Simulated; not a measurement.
Crystal: BaAs2Pd2.

```
Ba Pd As
1.0
     4.37614    0.00000    0.00000
     0.00000    4.37614    0.00000
     0.00000    0.00000    5.78548
Ba Pd As
1 2 2
Direct
  0.00000 0.00000 0.00000
  0.00000 0.50000 0.50000
  0.50000 0.00000 0.50000
  0.50000 0.50000 0.27529
  0.50000 0.50000 0.72471
```

The cell is a database's computed one.

A run of the program on this cell left the log below. Logs are shortened: lines on timing, memory, paths and dates and some standing lists are left out, and cuts for length are marked.

```text
Warning: RAYON_NUM_THREADS=2 ignored (pool sized by the plan → 2); use --threads N
scf.n_extra_bands = 12 over 38 filled bands (N_el = 76.0): the run solves 50 bands
Engine: dft, x86_64-unknown-linux-gnu
Pseudopotentials: kind: paw
Pseudopotential: Ba, paw, valence charge 10, recommended cutoff 420 eV (normal), Ba.paw
Pseudopotential: Pd, paw, valence charge 18, recommended cutoff 420 eV (normal), Pd.paw
Pseudopotential: As, paw, valence charge 15, recommended cutoff 420 eV (normal), As.paw
Functional definition: PBE
  parameter kappa = 0.804
  parameter beta = 0.06672455060314922
  exchange = pbe_x(kappa = kappa, mu = beta*pi^2/3)
  correlation = pbe_c(beta = beta)
Crystal: 5 atoms, lattice volume = 110.795 Å³
Basis set: ecut = 420 eV, 2147 PW (Γ), exchange–correlation on 60×60×80 points (8 copies of the dense FFT grid, shifted against one another)
Bands: 50, of which v1, the nominal top of the filled ones, is band 38 counted from 1 (37 counted from 0)
Symmetry: 16 space group operations
Space group: P4/mmm (ITA 123), of the structure as read, at distance tolerance 4.8e-5 Å
k-points: 30 of 180
Non-local potential: Ba, projectors of the file, l = 0: 3, l = 1: 2, l = 2: 2, l = 3: 2
Non-local potential: Pd, projectors of the file, l = 0: 2, l = 1: 2, l = 2: 2, l = 3: 1
Non-local potential: As, projectors of the file, l = 0: 2, l = 1: 2, l = 2: 3, l = 3: 1
[... 25 lines left out ...]
Fermi energy:    12.845033 eV
--- Per-component energies (eV) ---
  E_band       = -928.429858
  E_kinetic    = 1407.911853
  E_local      = -10164.271142  (includes V_loc(G=0)·N_el)
  E_nonlocal   = -847.759739
  E_hartree    = 4815.787905
  E_xc         = -666.339021
  E_vxc        = -720.791687  (∫ρ·V_xc dr)
  E_paw        = -16399.517495  (= ΣΔE_a)
  E_vpaw       = -235.096092  (= ΣTr[D̂ρ^β])
  E_aug_tail   = 0.000459  (compensation charges beyond the density's cutoff)
  E_ewald      = -7757.150652
  E_smearing   = -0.008275  (= −TS)
  E_closure    = -0.000000  (closes the sum)
  Σ components = -29611.346108   (vs F -29611.346108, Δ=0.00e0)
--- Forces (eV/Å), atoms counted from 1 ---
  atom   1  Ba    -0.00000000     0.00000000     0.00000000
  atom   2  Pd     0.00000000    -0.00000000     0.00000000
  atom   3  Pd     0.00000000    -0.00000000     0.00000000
  atom   4  As     0.00000000     0.00000000    -0.62431279
  atom   5  As     0.00000000     0.00000000     0.62431279
  max |Σ_I F_I| component: 4.99e-29 eV/Å
--- Stress (GPa, compression-positive) ---
        2.338236       0.000000       0.000000
        0.000000       2.338236       0.000000
        0.000000       0.000000       2.722275
  P = ⅓ Tr σ = 2.4662 GPa (24.662 kbar)
--- Band table (eV; the first three rows and the last of 30) ---
  k-point 0: bands = ["-71.3369", "-71.3298", "-37.2983", "-37.2983", "-37.1830", "-37.1718", "-36.7993", "-36.7993", "-22.8744", "-22.8244", "-22.8244", "-22.7997", "-22.7997", "-22.7918", "-22.7458", "-22.7411", "-22.7394", "-22.7364", "-14.8690", "-0.2099", "-0.1842", "-0.0499", "-0.0499", "3.6939", "6.6644", "8.2190", "8.2190", "9.1000", "9.3138", "10.2910", "10.3293", "10.3293", "10.7216", "10.7216", "10.9333", "11.0240", "11.9362", "14.0876", "15.2943", "15.3015", "15.3015", "16.9034", "17.1237", "17.1356", "17.4604", "18.1584", "18.1584", "18.4137", "19.0785", "19.1478"]
  k-point 1: bands = ["-71.3369", "-71.3298", "-37.2983", "-37.2983", "-37.1830", "-37.1718", "-36.7993", "-36.7993", "-22.8716", "-22.8236", "-22.8236", "-22.8005", "-22.8005", "-22.7946", "-22.7457", "-22.7411", "-22.7394", "-22.7365", "-14.8686", "-0.4810", "-0.0515", "-0.0515", "0.1966", "3.2095", "7.3237", "8.2392", "8.2392", "9.1022", "9.4111", "10.3043", "10.3043", "10.3680", "10.7683", "10.7683", "11.0295", "11.0902", "11.9362", "13.8761", "14.8951", "15.1027", "15.1027", "15.8184", "17.0621", "17.0694", "17.4300", "17.8178", "18.2404", "18.2404", "18.9766", "18.9766"]
  k-point 2: bands = ["-71.3369", "-71.3298", "-37.2983", "-37.2983", "-37.1830", "-37.1718", "-36.7993", "-36.7993", "-22.8666", "-22.8222", "-22.8222", "-22.8019", "-22.8019", "-22.7997", "-22.7456", "-22.7413", "-22.7392", "-22.7366", "-14.8679", "-0.6299", "-0.0540", "-0.0540", "0.5917", "2.5305", "8.2712", "8.2712", "8.3218", "9.1058", "9.5648", "10.2999", "10.2999", "10.5057", "10.8010", "10.8010", "11.0443", "11.6816", "11.9362", "13.2244", "13.5173", "14.8944", "14.8944", "15.5947", "16.5799", "16.7483", "16.9866", "17.6368", "17.6368", "17.7475", "20.0349", "20.0349"]
  k-point 29: bands = ["-71.3333", "-71.3333", "-37.3337", "-37.2619", "-37.1771", "-37.1771", "-36.8330", "-36.7695", "-22.8663", "-22.8254", "-22.8254", "-22.8011", "-22.8011", "-22.7999", "-22.7432", "-22.7422", "-22.7389", "-22.7369", "-14.8265", "-0.3647", "-0.3647", "-0.0217", "1.0656", "2.2545", "7.1485", "7.1485", "9.4027", "9.6778", "9.8306", "9.8306", "10.3118", "10.3469", "10.3469", "10.9570", "10.9570", "11.1056", "11.1478", "12.5879", "12.5879", "13.7728", "15.0581", "17.9615", "18.3331", "18.3331", "18.9484", "19.1330", "19.1330", "19.1342", "19.4139", "20.2143"]
```

Question: Write the input and the command behind it.

Answer: Band structure with PBE, no spin polarisation. The files as run (others can give the same):

input.yaml
```yaml
crystal:
  lattice:
    - [4.37614244, 0.0, 0.0]
    - [0.0, 4.37614244, 0.0]
    - [0.0, 0.0, 5.78547594]
  atoms:
    - { symbol: Ba, position: [0.0, 0.0, 0.0] }
    - { symbol: Pd, position: [0.0, 0.5, 0.5] }
    - { symbol: Pd, position: [0.5, 0.0, 0.5] }
    - { symbol: As, position: [0.5, 0.5, 0.27529316] }
    - { symbol: As, position: [0.5, 0.5, 0.72470684] }
hamiltonian:
  xc: pbe
  pseudopotentials: { kind: paw }
kpoints:
  mp_grid: { grid: [6, 6, 5] }
  band_path:
    path:
      - [[0.0, 0.0, 0.0], [0.0, 0.5, 0.0], [0.5, 0.5, 0.0], [0.0, 0.0, 0.0], [0.0, 0.0, 0.5], [0.0, 0.5, 0.5], [0.5, 0.5, 0.5], [0.0, 0.0, 0.5]]
      - [[0.0, 0.5, 0.0], [0.0, 0.5, 0.5]]
      - [[0.5, 0.5, 0.0], [0.5, 0.5, 0.5]]
    npoints: 14
scf:
  occupations: { method: fermi_dirac, width: 0.05 }
  n_extra_bands: 12
output:
  forces: true
  stress: true
  eigenvalues: true
  fatbands: false
  write_density: true
  write_potential: true
  elf: true
  volumetric_format: npy
```

Potentials or basis: built-in PAW.
Command:
```console
$ dft run input.yaml --threads 2 --pin off --max-ram 5632MiB --backend cpu --events-out ev --progress --plain --runs-dir out
```

Caveat: spin-orbit coupling is left out, which moves the levels of the heavy elements.

Timing: the PBE band structure behind this (5 atoms in its input) took 7.2 s on 2 threads of Intel Xeon 6975P-C (Granite Rapids), with a peak memory of 0.69 GiB. The host was shared, so the time is rough. The program was a development build.
